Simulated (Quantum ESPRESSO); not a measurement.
Crystal: CuO (Tenorite).

```
CELL_PARAMETERS angstrom
2.34185 -1.71130 0.00000
2.34185 1.71130 0.00000
-0.85003 0.00000 5.05787
ATOMIC_POSITIONS crystal
Cu 0.50000 0.00000 0.50000
Cu 0.00000 0.50000 0.00000
O 0.41840 0.58160 0.75000
O 0.58160 0.41840 0.25000
```

Base run:

```yaml
Program: Quantum ESPRESSO 7.5
Functional: PBEsol
Potentials_or_basis: GBRV 1.5 PBEsol
Cutoff: 762 eV
Density_cutoff: 6095 eV
k_mesh: 10 × 10 × 5
Occupations: fermi-dirac, width 0.05 eV
Spin: no spin polarisation
```

Its results: band gap on the k mesh none (metal or under the smearing width); pressure -2.2 GPa; largest force 0.338 eV/Å.

Problem. The run is repeated on the same cell with these changes: functional from PBEsol to LDA; potentials or basis from GBRV 1.5 PBEsol to GBRV 1.5 LDA. What comes out?

Solution. Band gap on the k mesh none (metal or under the smearing width); pressure -8.8 GPa; largest force 0.440 eV/Å.

Caveats: the run has no spin polarisation; semilocal functionals often make such compounds metallic where correlation or magnetic order opens a gap, which also shifts bond lengths.

Wall times with 4 atoms in the input: LDA band structure, 1.9 min; PBEsol band structure, 1.9 min. They ran on 2 MPI ranks of Arm Neoverse V2. The times give a sense of scale, and aren't a controlled comparison. The hosts were shared with other jobs.
